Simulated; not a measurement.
# What moves the field gradients of BiCl3?

Cell of run 1: a computed structure from the Materials Project (it need not be an observed phase).

Space group Pnma (No. 62); a = 7.7094, b = 8.8705, c = 6.3986 Å.

```csv
site,Wyckoff,site symmetry,x,y,z
Bi,4c,.m.,0.5614,0.7500,0.5090
Cl5,8d,1,0.3274,0.9383,0.6404
Cl9,4c,.m.,0.0529,0.2500,0.6422
```

One atom of each set is listed.

All runs are DFT with the program (plane waves and PAW, scalar-relativistic unless spin–orbit coupling is named, Γ-centred meshes, Fermi–Dirac smearing where given) in this cell.

Run 1: PBE, atoms as given; 420 eV, 4×3×5 k-points, smearing 0.02 eV.
Run 2: r2SCAN, atoms as given; 500 eV, 4×3×5 k-points, smearing 0.02 eV.
Run 3: PBE with spin–orbit coupling, atoms as given; 420 eV, 4×3×5 k-points, smearing 0.02 eV.

| run | Bi V_zz (η) | Cl5 V_zz (η) | Cl9 V_zz (η) |
| --- | --- | --- | --- |
| 1 | -20.1 (0.71) | 12.89 (0.84) | 18.97 (0.33) |

The results of the other runs, out of order. V_zz in 10²¹ V/m².

```tsv
result	Bi V_zz (η)	Cl5 V_zz (η)	Cl9 V_zz (η)
A	-21.5 (0.67)	13.87 (0.76)	20.1 (0.30)
B	-22.5 (0.70)	12.60 (0.78)	18.57 (0.33)
```

Problem. Which result belongs to which run?

Solution. A is run 3, B is run 2. Taken one at a time, the functional (r2SCAN with its higher cutoff) moves the tensors on these sites by up to 2.50 (largest principal value of the change, on Bi), spin–orbit coupling by 1.43 (Bi).

Time and hardware: 3 timed runs behind this (inputs of 16 atoms) needed 36 s to 5.8 min of wall time each, on one thread of Intel Xeon Platinum 8559C (Emerald Rapids). Launch command: `dft run input.yaml --threads 1 --pin off --max-ram 3072MiB --backend cpu --events-out ev --progress --plain --runs-dir out`. The hosts were shared, so the times are rough. The program was a development build.
